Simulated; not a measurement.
Charge transition levels of the N on the C site in SiC, term by term

Method: DFT PBE, scalar-relativistic, plane waves, PAW. (420 eV cutoff, 2×2×2 k-mesh, shifted by half a step, Gaussian smearing of 0.01 eV, collinear spin in charge 0 alone)

Host crystal, relaxed:

```cif
data_structure
_symmetry_space_group_name_H-M 'P 1'
_symmetry_Int_Tables_number 1
_cell_length_a 3.0969
_cell_length_b 3.0969
_cell_length_c 3.0969
_cell_angle_alpha 60.000
_cell_angle_beta 60.000
_cell_angle_gamma 60.000
_cell_volume 21.00
loop_
_atom_site_label
_atom_site_type_symbol
_atom_site_fract_x
_atom_site_fract_y
_atom_site_fract_z
_atom_site_occupancy
Si1 Si 0.75000 0.75000 0.75000 1
C1 C 0.00000 0.00000 0.00000 1
```

The N on the C site was set at (0.000, 0.000, 0.000) of the host cell, in a supercell of 32 sites (336 Å³), relaxed at fixed cell in each charge q, from a start with the atoms near it displaced at random. The host's Kohn–Sham gap is 1.37 eV and its static dielectric constant 10.4 (mean). For each charge: the supercell's free energy over the neutral one with q electrons exchanged at the valence band top, F(q) − F(0) + qE_v; the image-charge term; and the term that aligns the potential far from the defect with the host's.

```tsv
q	F(q) − F(0) + qE_v (eV)	image charge (eV)	alignment (eV)
+1	-2.011	0.288	-0.050
0	0.000	0.000	0.000
```

Problem. Add the terms and find the levels between neighbouring charges, ε(q/q′) = [A(q′) − A(q)]/(q − q′), with and without the two corrections.

Solution. A(q): -1.773 eV for +1, 0.000 eV for 0.
| level | corrected (eV over E_v) | uncorrected (eV) |
| --- | --- | --- |
| (+1/0) | 1.77 | 2.01 |

As a check, a point charge in a simple cubic cell of this volume has q²αe²/(2εL) = 0.283 q² eV (e² = 14.40 eV Å, α = 2.837, L = 6.95 Å); the shape of the real cell can change it somewhat. The term grows as q², so it pushes donor levels down and acceptor levels up. The program doubts the alignment for q = +1, so levels beside it are uncertain by about that term.

Problem. Which of these charges is lowest with the Fermi level at the valence band top, at mid-gap and at the conduction band bottom?

Solution. The line A(q) + qE_F that lies lowest gives the charge: +1 at E_F = 0.00 eV, +1 at E_F = 0.69 eV, +1 at E_F = 1.37 eV. (+1/0) falls outside this Kohn–Sham gap, so the change of charge isn't reached within it; the real gap is usually wider and may hold a localised level, while a level that comes from a carrier in the host's bands only marks the band edge and moves with it. In charge 0 the cell has partly filled levels, from a carrier spread over the host's bands, a defect level that the small cell broadens into a band, or a degenerate defect level, so the levels beside it are doubtful. In charge 0 the extra carrier may sit in the host's bands, sampled away from their edge; a term of -0.40 eV would put the level beside it at that edge (it also undoes corrections that don't apply to a spread carrier) and isn't included above. Charges beyond those computed could lie lower near the band edges.

Problem. The neutral defect forms at -0.36 eV with atoms taken from and returned to the elements. What are the formation energies at those three Fermi levels, and what share of sites would hold the defect at 1200 K with E_F at mid-gap, if the host still stood at that temperature?

Solution. E_f = E_f(0) + A(q) + qE_F = -2.13, -1.45, -0.76 eV. With E_f this low the dilute formula fails: the defect would form in large numbers and pin the Fermi level, or these chemical potentials lie outside the host's range of stability. Both elements stand at their elemental potentials, a limit that the host or competing compounds often put out of reach. The small cell and the narrow Kohn–Sham gap leave errors of tenths of an eV or more.

Cost: 3 runs of about 9.7 core-minutes in all, on AMD EPYC (Zen 3) (shared hosts).